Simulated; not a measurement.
Debugging a calculation of the elastic constants of AlRu, space group Pm-3m (the Python package of the program (0.2.0)).

`run_elastic.py`:
```python
# -*- coding: utf-8 -*-
"""Stiffness tensor and moduli of AlRu."""

from dataclasses import replace

import dft as az
from ase import Atoms
import numpy as np

atoms = Atoms(
    ["Al", "Ru"],
    scaled_positions=[
        (0.0, 0.0, 0.0),
        (0.5, 0.5, 0.5),
    ],
    cell=[
        (2.9916, 0.0, 0.0),
        (0.0, 2.9916, 0.0),
        (0.0, 0.0, 2.9916),
    ],
    pbc=True,
)
cell = az.Crystal.from_ase(atoms)

model = (
    cell.calculation()
    .occupations("fixed")
    .pseudopotentials("paw")
    .functional("pbe", dispersion="d3bjatm")
    .basis(19 * az.Ha)
    .scf(max_iterations=95)
    .kpoints(15, 15, 15)
)
# relax, then strain
rest = model.relax(cell=True, max_steps=30).run(threads=1).lattice
relaxed = az.Crystal(lattice=az.Lattice.of(rest.cell_ang))
for site in rest.sites:
    relaxed = relaxed.atom(site.symbol, site.position_frac)
model = replace(model, crystal=relaxed)
print("relaxed volume {:.3f} A^3".format(abs(np.linalg.det(rest.cell_ang))))
outcome = model.elastic("relaxed_ion").run(threads=1)
elastic = outcome.elastic

C = np.asarray(elastic.c_gpa)
for i in range(6):
    for j in range(i, 6):
        if abs(C[i, j]) > 0.05:
            print(f"C{i + 1}{j + 1} = {C[i, j]:.1f} GPa")
print("smallest eigenvalue of C:", round(elastic.stability.min_eigenvalue_gpa, 1), "GPa; tensor positive definite:", elastic.stability.min_eigenvalue_gpa > 0)
# averaged moduli need a positive definite tensor
if elastic.stability.min_eigenvalue_gpa > 0:
    for name, value in elastic.moduli.to_plain().items():
        print(f"{name:14s} {value:9.3f}")
```

`python run_elastic.py` gives:
```text
Traceback (most recent call last):
  File "run_elastic.py", line 35, in <module>
    rest = model.relax(cell=True, max_steps=30).run(threads=1).lattice
           ~~~~~~~~~~~~~~~~~~~~~~~~~~~~~~~~~~~~~~~~^^^^^^^^^^^
  ...
dft.RefusalError: inconsistent input (scf.occupations.method, magnetization): a σ = 0 step fill (method: fixed, or a smearing width below the step floor) cannot realise an odd electron count (19) without a locked total moment — the per-k integer fill puts the same N_el/2 bands in each spin channel; set magnetization.spin_polarized: true with magnetization.spin_locking.lock_magnetization: hard and an odd magnetization.initial_magnetization (the unpaired electron then fills one channel), or use a smearing method with a finite width, such as fermi_dirac
```
(Library frames cut from the traceback.)

Why does it end like this?

The fault: fixed occupations with an odd electron count and no spin, which leaves one band half filled. The correction:

```diff
--- before
+++ after
@@ -26,3 +26,3 @@
     cell.calculation()
-    .occupations("fixed")
+    .occupations("fermi_dirac", width=0.1)
     .pseudopotentials("paw")
```

With that change:

```console
$ python run_elastic.py
relaxed volume 26.461 A^3
C11 = 340.2 GPa
C12 = 154.2 GPa
C13 = 154.2 GPa
C22 = 340.2 GPa
C23 = 154.2 GPa
C33 = 340.2 GPa
C44 = 135.2 GPa
C55 = 135.2 GPa
C66 = 135.2 GPa
smallest eigenvalue of C: 135.2 GPa; tensor positive definite: True
k_voigt_gpa      216.230
k_reuss_gpa      216.230
k_hill_gpa       216.230
g_voigt_gpa      118.337
g_reuss_gpa      114.442
g_hill_gpa       116.389
youngs_gpa       296.050
poisson            0.272
```

Spin is left out of this run. Dispersion corrections can be off by several per cent in the lattices of metals, and by several GPa in the pressure at a fixed cell. A positive definite tensor excludes instabilities under uniform strain alone; phonons elsewhere in the zone can still be imaginary. The starting cell is as deposited in a crystallographic database; the results hold for this polymorph, which needn't be the stable one. Shear constants of a metal converge slowly with the k-point mesh and can be wrong in sign on a coarse one; the constants belong to the cell that was strained. The whole script took 100 s on 1 thread of Arm Neoverse V1, on a shared host, peak memory 0.6 GiB.

(A comment or docstring line of the script was reworded after the run, the code is as it ran.)
